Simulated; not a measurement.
HRh, DFT, LDA, PAW with the program's default frozen-core files, scalar-relativistic, run on 1 thread of Arm Neoverse V1 on a shared host.

The cell is the one relaxed in the Materials Project (mp-24722), not relaxed further here; entries there can be hypothetical.

Command: `dft run input.yaml --threads 1 --pin off --max-ram 3072MiB --backend cpu --events-out ev --progress --plain --runs-dir out`

```yaml
crystal:
  lattice:
    - [0.0, 2.0124788818, 2.0124788818]
    - [2.0124788818, 0.0, 2.0124788818]
    - [2.0124788818, 2.0124788818, 0.0]
  atoms:
    - { symbol: H, position: [0.5, 0.5, 0.5] }
    - { symbol: Rh, position: [0.0, 0.0, 0.0], spin: -1.0 }
magnetization:
  spin_polarized: true
kpoints:
  mp_grid: { grid: [17, 17, 17] }
  band_path:
    path:
      - [0.0, 0.0, 0.0]
      - [0.5, 0.0, 0.5]
      - [0.625, 0.25, 0.625]
      - [0.375, 0.375, 0.75]
      - [0.0, 0.0, 0.0]
      - [0.5, 0.5, 0.5]
      - [0.5, 0.25, 0.75]
      - [0.5, 0.0, 0.5]
    npoints: 14
scf:
  occupations: { method: fermi_dirac, width: 0.03 }
hamiltonian:
  xc: lda
  pseudopotentials: { kind: paw }
output:
  forces: true
  stress: true
  eigenvalues: true
  efg: { contact_densities: true }
  populations: true
  bader: true
  dos: { projected: true, de: 0.2, e_range: [-14, 8] }
  write_density: true
  write_potential: true
  elf: true
  volumetric_format: npy
```

Task: How large is the problem that the program sets up?

Result: 165 irreducible k-points, 331 plane waves at Γ, 14 bands.

Task: Estimate the wall time.

Result: 16 s of wall time for 12 SCF iterations. Times on shared machines scatter by tens of per cent.

Task: And the same cell and mesh by LAPW (all electrons), asked for forces, stress, eigenvalues, populations, dos and the same band path, on the same hardware?

Result: 51 s.

Task: And the same cell and mesh by all-electron PAW (datasets made for this crystal), asked for forces, stress, eigenvalues, efg and the same band path, on the same hardware?

Result: 32 s.
